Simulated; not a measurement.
# ZrO2 (P2_1/c): settings compared, part 2 of 2

Earlier steps stand in the parts before.

## Step 10: Band structure, r2SCAN, spin-orbit coupling, no magnetisation

File input.yaml:

```yaml
crystal:
  lattice:
    - [5.1487, 0.0, 0.0]
    - [0.0, 5.2023, 0.0]
    - [-0.8477618041, 0.0, 5.2551587544]
  atoms:
    - { symbol: Zr, position: [0.2762, 0.4603, 0.709] }
    - { symbol: Zr, position: [0.7238, 0.9603, 0.791] }
    - { symbol: Zr, position: [0.7238, 0.5397, 0.291] }
    - { symbol: Zr, position: [0.2762, 0.0397, 0.209] }
    - { symbol: O, position: [0.0694, 0.1685, 0.8463] }
    - { symbol: O, position: [0.9306, 0.6685, 0.6537] }
    - { symbol: O, position: [0.9306, 0.8315, 0.1537] }
    - { symbol: O, position: [0.0694, 0.3315, 0.3463] }
    - { symbol: O, position: [0.449, 0.7441, 0.9792] }
    - { symbol: O, position: [0.551, 0.2441, 0.5208] }
    - { symbol: O, position: [0.551, 0.2559, 0.0208] }
    - { symbol: O, position: [0.449, 0.7559, 0.4792] }
hamiltonian:
  xc: r2scan
  pseudopotentials: { kind: paw_fr }
magnetization:
  noncollinear: true
  spin_orbit: true
kpoints:
  mp_grid: { grid: [5, 5, 5] }
  band_path:
    path:
      - [[0.0, 0.0, 0.0], [0.0, 0.0, 0.5], [-0.433986103, 0.0, 0.5714582014], [-0.5, 0.0, 0.5], [-0.5, 0.5, 0.5], [-0.566013897, 0.5, 0.4285417986], [-0.5, 0.5, 0.0], [-0.5, 0.0, 0.0], [-0.566013897, 0.0, 0.4285417986]]
      - [[-0.433986103, 0.5, 0.5714582014], [0.0, 0.5, 0.5], [0.0, 0.5, 0.0]]
      - [[0.0, 0.0, 0.5], [0.0, 0.5, 0.5]]
    npoints: 10
scf:
  occupations: { method: fermi_dirac, width: 0.05 }
  n_extra_bands: 30
output:
  forces: true
  stress: true
  eigenvalues: true
  fatbands: false
  write_density: true
  write_potential: true
  elf: true
  volumetric_format: npy
```

Potentials or basis: built-in PAW.

The run is started by

```console
$ dft run input.yaml --threads 2 --pin off --max-ram 5120MiB --backend cpu --events-out ev --progress --plain --runs-dir out
```

The log of the run:

```text
[... 104 lines left out ...]
  k-point 38: bands = ["-38.7734", "-38.7734", "-38.7628", "-38.7628", "-38.7418", "-38.7418", "-38.7383", "-38.7383", "-17.5428", "-17.5428", "-17.5012", "-17.5012", "-17.4437", "-17.4437", "-17.3932", "-17.3932", "-16.0546", "-16.0546", "-15.9500", "-15.9500", "-15.8680", "-15.8680", "-15.8209", "-15.8209", "-15.6610", "-15.6610", "-15.5925", "-15.5925", "-15.4903", "-15.4903", "-15.4475", "-15.4475", "-7.7770", "-7.7770", "-7.5480", "-7.5480", "-7.3133", "-7.3133", "-7.2599", "-7.2599", "-6.6683", "-6.6683", "-6.6277", "-6.6277", "-6.3824", "-6.3824", "-6.3371", "-6.3371", "5.6577", "5.6577", "5.7987", "5.7987", "6.0236", "6.0236", "6.0500", "6.0500", "6.1791", "6.1791", "6.4303", "6.4303", "6.5854", "6.5854", "6.6246", "6.6246", "7.0338", "7.0338", "7.3778", "7.3778", "7.5269", "7.5269", "7.8361", "7.8361", "7.8881", "7.8881", "7.9601", "7.9601", "8.3153", "8.3153", "8.5502", "8.5502", "8.6327", "8.6327", "8.8875", "8.8875", "8.9640", "8.9640", "8.9992", "8.9992", "9.2491", "9.2491", "9.3114", "9.3114", "9.4273", "9.4273", "9.5616", "9.5616", "14.8380", "14.8380", "14.9740", "14.9740", "15.2534", "15.2534", "15.4902", "15.4902", "15.9484", "15.9484", "15.9864", "15.9864", "16.1526", "16.1526", "16.2881", "16.2881", "16.5295", "16.5295", "16.7385", "16.7385", "17.3272", "17.3272", "17.5974", "17.5974", "17.9145", "17.9145", "18.0014", "18.0014", "18.6834", "18.6834"]
```

Wall time 9.5 min (2 threads of Arm Neoverse V2, shared host); peak memory 3.2 GiB.

Results:

```
Free energy             : -21332.5747 eV
Pressure                : 1.4 GPa
Largest force           : 0.119 eV/Å
Band gap on the k mesh  : 4.18 eV, indirect (least direct gap 4.23 eV)
Band gap along the path : 4.17 eV, indirect (least direct gap 4.21 eV)
```

Forces on the atoms (eV/Å):
```
Zr  -0.053 -0.090  0.056
Zr   0.053 -0.090 -0.056
Zr   0.053  0.090 -0.056
Zr  -0.053  0.090  0.056
O   -0.029  0.002 -0.044
O    0.029  0.002  0.044
O    0.029 -0.002  0.044
O   -0.029 -0.002 -0.044
O    0.006 -0.108 -0.035
O   -0.006 -0.108  0.035
O   -0.006  0.108  0.035
O    0.006  0.108 -0.035
```

Stress tensor (GPa, compression positive):
```
 1.22  0.00 -0.35
 0.00  1.78  0.00
-0.35  0.00  1.23
```

Levels at the corners of the path, in eV from the valence-band top:
```csv
point,band 92,band 93,band 94,band 95,band 96,band 97,band 98,band 99,band 100,band 101
Γ,-0.52,-0.22,-0.22,0.00,0.00,4.53,4.53,4.90,4.90,5.15
Y,-0.78,-0.47,-0.47,-0.47,-0.47,4.74,4.74,4.74,4.74,5.06
H,-0.73,-0.63,-0.63,-0.34,-0.34,4.28,4.28,4.44,4.44,5.35
C,-0.95,-0.48,-0.48,-0.48,-0.48,4.35,4.35,4.35,4.35,5.41
E,-1.01,-0.72,-0.72,-0.69,-0.69,4.58,4.58,4.59,4.59,5.11
M1,-1.00,-0.70,-0.70,-0.67,-0.67,4.59,4.59,4.60,4.60,5.14
A,-0.96,-0.57,-0.57,-0.57,-0.57,4.78,4.78,4.78,4.78,5.13
X,-0.56,-0.42,-0.42,-0.07,-0.07,4.17,4.17,5.05,5.05,5.10
H1,-0.73,-0.63,-0.63,-0.34,-0.34,4.28,4.28,4.44,4.44,5.35
M,-1.00,-0.70,-0.70,-0.67,-0.67,4.59,4.59,4.60,4.60,5.14
D,-0.90,-0.67,-0.67,-0.65,-0.65,4.85,4.85,4.87,4.87,5.00
Z,-0.82,-0.44,-0.44,-0.44,-0.44,5.02,5.02,5.02,5.02,5.41
Y,-0.78,-0.47,-0.47,-0.47,-0.47,4.74,4.74,4.74,4.74,5.06
D,-0.90,-0.67,-0.67,-0.65,-0.65,4.85,4.85,4.87,4.87,5.00
```

Caveat: the PAW data sets come from PBE, with cores solved anew for the run's functional, which leaves a small shift of forces and pressure.

## Step 11: Against experiment

Step 10. Against the measured gap of ZrO2, 5.83 eV (direct; quoted in “The Role of Oxygen Vacancies in Phase Transition and the Optical Absorption Properties within Nanocrystalline ZrO2”, 2024, pmc:11173411), the calculated 4.17 eV is off by -1.66 eV. The value is that of r2SCAN, without temperature or zero-point motion.
